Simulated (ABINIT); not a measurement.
ScF3:

```
CELL_PARAMETERS angstrom
4.01245 0.00000 0.00000
0.00000 4.01245 0.00000
0.00000 0.00000 4.01245
ATOMIC_POSITIONS crystal
Sc 0.00000 0.00000 0.00000
F 0.00000 0.00000 0.50000
F 0.00000 0.50000 0.00000
F 0.50000 0.00000 0.00000
```

Base run:

```yaml
Program: ABINIT 10.8.3 (patched build)
Functional: PBEsol
Potentials_or_basis: PseudoDojo NC SR PBEsol v0.4.1 standard
Cutoff: 980 eV
k_mesh: 5 × 5 × 5
Occupations: fermi-dirac, width 0.05 eV
Spin: no spin polarisation
```

Its results: band gap on the k mesh 6.37 eV, indirect (least direct gap 6.86 eV).

Question: The run is repeated on the same cell with these changes: functional from PBEsol to PBE; potentials or basis from PseudoDojo NC SR PBEsol v0.4.1 standard to PseudoDojo NC SR PBE v0.4.1 standard. What comes out?

Answer: Band gap on the k mesh 6.43 eV, indirect (least direct gap 6.91 eV).

Caveats: an odd mesh through Γ misses points on the zone boundary, where band edges often lie.

Wall times with 4 atoms in the input: PBE single point, 11 s; PBEsol single point, 12 s. They ran on 4 MPI ranks of Arm Neoverse V2. Launch command: `mpirun --bind-to none -np 4 abinit run.abi > log 2>&1`. The times give a sense of scale, and aren't a controlled comparison. The hosts were shared with other jobs.
